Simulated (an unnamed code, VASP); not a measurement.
## Ti in VASP and in the unnamed code

Contents of POSCAR:

```
Ti
1.0
    3.1777911678      0.0000000000      0.0000000000
   -1.5888955839      2.7520478793      0.0000000000
    0.0000000000      0.0000000000      5.0413771747
Ti
2
Direct
    0.6666666667      0.3333333333      0.7500000000
    0.3333333333      0.6666666667      0.2500000000
```

The input INCAR.step1:

```
ALGO = Normal
EDIFF = 1E-4
ENCUT = 520
GGA = PE
ISMEAR = 0
LASPH = T
LCHARG = F
LREAL = F
LWAVE = T
NBANDS = 19
NELM = 100
PREC = Accurate
SIGMA = 0.05
```

File INCAR.step2:

```
ALGO = Normal
EDIFF = 1E-7
ENCUT = 520
ISIF = 2
ISMEAR = 0
ISTART = 1
IVDW = 12
LASPH = T
LCHARG = T
LELF = T
LMIXTAU = T
LREAL = F
LVHAR = T
LWAVE = F
METAGGA = R2SCAN
NBANDS = 19
NELM = 100
PREC = Accurate
SIGMA = 0.05
VDW_A1 = 0.49484001
VDW_A2 = 5.73083694
VDW_S6 = 1.0
VDW_S8 = 0.78981345
```

KPOINTS

```
k-points
0
Gamma
  10 10 6
```

The input input.yaml:

```yaml
crystal:
  lattice:
    - [3.1777911678, 0.0, 0.0]
    - [-1.5888955839, 2.7520478793, 0.0]
    - [0.0, 0.0, 5.0413771747]
  atoms:
    - { symbol: Ti, position: [0.6666666667, 0.3333333333, 0.75] }
    - { symbol: Ti, position: [0.3333333333, 0.6666666667, 0.25] }
hamiltonian:
  xc: r2scan
  pseudopotentials: { kind: nc, accuracy: standard }
  dispersion: d3bj
kpoints:
  mp_grid: { grid: [10, 10, 6] }
scf:
  occupations: { method: gaussian, width: 0.05 }
  n_extra_bands: 32
output:
  forces: true
  stress: true
  eigenvalues: true
  dos: { projected: false, de: 0.05, nscf_kmesh: { grid: [15, 15, 9] } }
```

Alike in both runs: functional r2SCAN; dispersion D3(BJ); k mesh 10 × 10 × 6; occupations gaussian, width 0.05 eV; no spin polarisation.

```csv
,VASP,unnamed code
version,VASP 6.6.1,unnamed code
potentials or method,"VASP PAW PBE potentials, release 64 (Ti_sv)",PseudoDojo standard (PBE files)
plane-wave cutoff (eV),520,1143
valence electrons in the cell,24,24
task,single point,density of states
```

|  | VASP | unnamed code | unnamed code less VASP |
| --- | --- | --- | --- |
| gap on the k mesh at the Fermi level (eV) | none | none | - |
| pressure (GPa) | -19.8 | -20.6 | -0.81 |
| largest component of the traceless stress (GPa) | 0.02 | 0.18 | +0.160 |
| dispersion energy (meV/atom) | -223.2 | -223.3 | -0.15 |

A gap of «none» marks a metal or a gap that the smearing closes.

Caveats: the potentials were made for another functional, which shifts forces and pressure; pairwise dispersion overbinds metals, which lowers pressure and volume; so large a pressure means that the cell lies far from this level's equilibrium, or that cutoff or potentials fall short (VASP); the meta-GGA runs on potentials made for a GGA (unnamed code); the density of states is complete only up to the lowest level of the last band computed (unnamed code); the dispersion damping was fitted for another functional or another form of the correction (unnamed code).

Run times:

|  | VASP | unnamed code |
| --- | --- | --- |
| wall time | not given | 57 s |
| run on | 1 core | 1 thread |
| processor | Intel Xeon 6975P-C (Granite Rapids) | Arm Neoverse V1 |
| launch command | `mpirun -np 1 vasp_std > vasp.out` | `dft run input.yaml --threads 1 --pin off --max-ram 2560MiB --backend cpu --events-out ev --progress --plain --runs-dir out` |

Each run was timed once on a shared host, so it is rough. A time includes anything else that the run computed. The unnamed code was a development build. These times show the scale of the cost.
